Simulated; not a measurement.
**How far is PAW off for Cu₃Pd?**

```yaml
crystal:
  lattice:
    - [3.72200, 0.00000, 0.00000]
    - [0.00000, 3.72200, 0.00000]
    - [0.00000, 0.00000, 3.72200]
  atoms:
    - { symbol: Cu, position: [0.00000, 0.50000, 0.50000] }
    - { symbol: Cu, position: [0.50000, 0.00000, 0.50000] }
    - { symbol: Cu, position: [0.50000, 0.50000, 0.00000] }
    - { symbol: Pd, position: [0.00000, 0.00000, 0.00000] }
```

Atoms are numbered in the order listed.

The cell is COD entry 1524619, as deposited and not checked against the literature; nothing was relaxed. It differs from other determinations.

Spin polarisation is left out, and whether a magnetic state lies lower isn't shown here.

Levels of theory: DFT, PBE, PAW with the program's default frozen-core files, scalar-relativistic; DFT, PBE, all-electron PAW with datasets made for the crystal, scalar-relativistic; DFT, PBE, all-electron LAPW, scalar-relativistic.

For PAW: a Γ-centred 9×9×9 k mesh, Fermi–Dirac smearing of 0.05 eV, cutoff 420 eV, no spin polarisation. The crystal-made all-electron datasets (AE datasets) take a cutoff of 280 eV at this cell. LAPW targets a basis error of 1 meV/atom. The runs share mesh, smearing and spin set-up. Plane-wave (PAW) pressures include the program's estimate of the Pulay term.

Stress and pressure are positive in compression.

No spin–orbit coupling: at heavy atoms the gradients can be off by tens of per cent for that reason.

In a metal, gradients converge slowly with the k mesh: the values move by tens of per cent from one mesh to another, at times in sign, so only the comparison on one mesh counts.

Levels count from the Fermi level.

```csv
quantity,PAW,AE datasets,LAPW
pressure (GPa),-0.12,-0.16,-0.16
highest filled level at R (eV),-0.111,-0.112,-0.112
highest filled level at Γ (eV),-0.430,-0.430,-0.429
lowest empty level at Γ (eV),2.067,2.066,2.066
field gradient Vzz at Cu1 (10²¹ V/m²),2.42,2.45,–
```

PAW's pressure differs from the LAPW value by +0.04 GPa.

Run times: 3 timed runs behind this (inputs of 4 atoms) took 27 to 45 s of wall time each, on one thread (processor not recorded). The program was a development build.
